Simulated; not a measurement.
NaH3Se2O6 — electric field gradients

The cell is a computed structure from the Materials Project (it need not be an observed phase), taken as it stands.

```
Na H Se O
1.0
     4.68999    0.00000    0.00000
     0.00000    5.95938    0.00000
    -3.98899    0.00000   10.49083
Na H Se O
2 6 4 12
Direct
  0.00000 0.50000 0.50000
  0.00000 0.00000 0.00000
  0.00000 0.00000 0.50000
  0.19924 0.02718 0.80805
  0.80076 0.52718 0.69195
  0.00000 0.50000 0.00000
  0.19924 0.47282 0.30805
  0.80076 0.97282 0.19195
  0.30188 0.59204 0.84392
  0.69812 0.09204 0.65608
  0.30188 0.90796 0.34392
  0.69812 0.40796 0.15608
  0.53344 0.15544 0.15127
  0.84763 0.13184 0.53475
  0.96631 0.64614 0.70144
  0.03369 0.14614 0.79856
  0.15237 0.63184 0.96525
  0.46656 0.65544 0.34873
  0.53344 0.34456 0.65127
  0.84763 0.36816 0.03475
  0.96631 0.85386 0.20144
  0.03369 0.35386 0.29856
  0.15237 0.86816 0.46525
  0.46656 0.84456 0.84873
```

Atom numbers follow the list; atoms alike are taken as one site, whose name carries the number of the first.

Level of theory: DFT, r2SCAN, plane waves and PAW, scalar-relativistic, 500 eV cutoff, Γ-centred 6×4×3 k-points, Fermi–Dirac smearing 0.02 eV.

C_Q = eQV_zz/h, which is 24.18 MHz for Q = 1 b and V_zz = 10²¹ V/m²; η = (V_xx − V_yy)/V_zz.

²³Na: I = 3/2, Q = 104.0 mb; 2H: I = 1, Q = 2.858 mb; O-17: I = 5/2, Q = -25.58 mb. Nuclear quadrupole moments: year-2017 set (Pyykkö).

(1) Which values are expected at the nuclei?

Answers

(1) 

| site | atoms (order as listed) | first shell | V_zz (10²¹ V/m²) | η | C_Q (MHz) |
| --- | --- | --- | --- | --- | --- |
| Na | 1, 2 | 6 O at 2.38–2.64 Å | -1.03 | 0.86 | -2.60 |
| H3 | 3, 6 | 2 O at 1.22 Å, angle 180° | 0.53 | 0.16 | 0.037 |
| H4 | 4, 5, 7, 8 | 1 O at 1.03 Å; also 1 O at 1.60 Å | 2.07 | 0.14 | 0.143 |
| Se | 9, 10, 11, 12 | 3 O at 1.68–1.83 Å | -35.8 | 0.31 | – |
| O13 | 13, 18, 19, 24 | 1 Se at 1.68 Å; also 1 H at 1.60 Å, 2 Na at 2.64–3.34 Å | 14.93 | 0.14 | -9.24 |
| O14 | 14, 17, 20, 23 | 1 H at 1.22 Å, 1 Se at 1.76 Å, angle 127°; also 1 Na at 2.38 Å | 14.16 | 0.31 | -8.76 |
| O15 | 15, 16, 21, 22 | 1 H at 1.03 Å, 1 Se at 1.83 Å, angle 111°; also 1 Na at 2.48 Å | -12.74 | 0.94 | 7.88 |

At H4 V_zz points along its bond to O (within 3°). At O13 V_zz points along its bond to Se (within 2°). At O14 V_zz points along the longer of its two bonds, to Se (within 6°).

Se has no stable isotope with a ground-state quadrupole moment in the table, so no C_Q is given.

At this cell the principal stresses reach 5 GPa in size with r2SCAN, which can matter for small gradients. The largest force is 1.0 eV/Å, so the atoms aren't at the calculated equilibrium and relaxing them would move these values. Where η is near 1 the sign of V_zz means little.

Timing: a run of the calculation behind this (24 atoms in its input) needed 2.6 min of wall time on one thread of Intel Xeon Platinum 8488C (Sapphire Rapids). The command was `dft run input.yaml --threads 1 --pin off --max-ram 2560MiB --backend cpu --events-out ev --progress --plain --runs-dir out`. The host was shared with other jobs. The program was a development build.
